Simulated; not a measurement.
## SO₂ on several surfaces: where does it stick?

Plane-wave DFT, PBE+D3(BJ), scalar-relativistic PAW potentials, cutoff 420 eV, no spin-orbit coupling; no spin polarisation. One SO₂ on the relaxed slab of each surface, relaxed from 2 starts; the lowest end is kept. E_ads counts from the clean slab and the free molecule, negative is bound, no zero-point or thermal terms.

| surface | area per molecule (Å²) | slab thickness (Å) |
| --- | --- | --- |
| WC (P-6m2)(100), top plane W | 33 | 5.9 |
| ZnO (P6_3mc)(100), top plane ZnO | 34 | 6.6 |
| Ir (Fm-3m)(111), top plane Ir | 26 | 4.4 |
| Ti (P6_3/mmc)(001), top plane Ti | 29 | 6.9 |

Question: Order the surfaces by binding, and say what becomes of the molecule.

Answer:
| surface | E_ads (eV) | ends as | lowest atom over the slab (Å) |
| --- | --- | --- | --- |
| Ti (P6_3/mmc)(001), top plane Ti | -11.31 | O + O + S | 0.80 |
| WC (P-6m2)(100), top plane W | -5.71 | O + SO | 1.38 |
| Ir (Fm-3m)(111), top plane Ir | -1.98 | one piece | 1.99 |
| ZnO (P6_3mc)(100), top plane ZnO | -1.10 | one piece | 1.84 |

Question: What does that mean for selective growth or etching at 500 K?

Answer: Where it stays in one piece the residence time is τ = 10⁻¹³ s × exp(−E_ads/k_BT): Ir (Fm-3m)(111), top plane Ir 10^7 s, ZnO (P6_3mc)(100), top plane ZnO 10^-2 s. Times of over a second mean that it doesn't desorb within a process step: it stays, reacts or is displaced. Where it came apart without a barrier in the relaxation, the energy is that of a reaction, and the way back is recombination. The spread of 10.21 eV between the strongest and the weakest surface is 237 k_BT, which favours Ti (P6_3/mmc)(001), top plane Ti. Selectivity in a process also hangs on barriers, coverage, defects and the groups that really cover the surface; few starts were tried, so lower ends can exist.

Spin-orbit coupling, left out, matters for the members with heavy elements. Spin was left out for WC (P-6m2)(100), top plane W, Ir (Fm-3m)(111), top plane Ir, Ti (P6_3/mmc)(001), top plane Ti, where a magnetic state may lie lower. Slabs are thin, meshes coarse (errors of a tenth or two of an eV), and their faces ideal or simply closed, not reconstructed as in a reactor.

Cost: about 440 core-minutes for the runs cited, on Intel Xeon Platinum 8488C (Sapphire Rapids), Arm Neoverse V1, Intel Xeon Platinum 8375C (Ice Lake) (shared hosts).